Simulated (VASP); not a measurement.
Wanted: the native input for a VASP 6.6.1 run.

- Task: relaxation of cell and atoms
- Functional: r2SCAN
- Potentials or basis: VASP PAW PBE potentials, release 64 (Ti_sv, As)
- Cutoff: 600 eV
- k mesh: 12 × 12 × 3
- Occupations: methfessel-paxton, width 0.1 eV
- Spin: no spin polarisation
- Further INCAR settings: ALGO = Normal; EDIFF = 1e-07; IBRION = 2; EDIFFG = -0.005; NSW = 90; ISIF = 3

The structure of TiAs lies in POSCAR:

```
TiAs                                    
1.0
    3.6400362168     -0.0000000000      0.0000000000
   -1.8200181084      3.1523638344     -0.0000000000
    0.0000000000      0.0000000000     12.0666126378
  Ti              As            
     4     4
Direct
     0.3333333332999970    0.6666666667000030    0.1174877684685402
     0.6666666667000030    0.3333333332999970    0.6174877684685401
     0.3333333332999970    0.6666666667000030    0.3825122315314597
     0.6666666667000030    0.3333333332999970    0.8825122315314599
     0.0000000000000000    0.0000000000000000    0.0000000000000000
     0.0000000000000000    0.0000000000000000    0.5000000000000000
     0.3333333332999970    0.6666666667000030    0.7500000000000000
     0.6666666667000030    0.3333333332999970    0.2500000000000000
```

These files were run (other wordings do the same):

INCAR

```
  PREC = Accurate
  ENCUT = 600
  EDIFF = 1E-7
  ISMEAR = 1
  SIGMA = 0.1
  LREAL = F
  LASPH = T
  NELM = 80
  ALGO = Normal
  ISIF = 3
  LWAVE = F
  LCHARG = F
  METAGGA = R2SCAN
  LMIXTAU = T
  IBRION = 2
  NSW = 90
  EDIFFG = -0.005
  KPAR = 2
```

KPOINTS

```
Automatic mesh
0
Gamma
  12 12 3
```

Potentials or basis: VASP PAW PBE potentials, release 64 (Ti_sv, As).

Launch:

```bash
$ cat potpaw_PBE.64/Ti_sv/POTCAR potpaw_PBE.64/As/POTCAR > POTCAR
$ mpirun -np 2 vasp_std > vasp.out
```

It gave:

```yaml
Relaxed_volume: 17.31 Å³/atom
Relaxed_cell: a = 3.642 Å, b = 3.642 Å, c = 12.058 Å, α = 90.00°, β = 90.00°, γ = 120.00°
Space_group_after_relaxing_to_0.05_Å: P6_3/mmc (No. 194)
Energy_gained_by_relaxing: 0.0 meV/atom
Ionic_steps: 4
Pressure_after_relaxing: 0.0 GPa
Band_gap_on_the_k_mesh: none (metal or under the smearing width)
```

Caveat: the PAW data sets were made with another functional, which shifts forces and pressure a little.

Wall time 16 min on 2 MPI ranks on Intel(R) Xeon(R) 6975P-C (Granite Rapids), on a shared host, peak memory 0.45 GiB a rank.
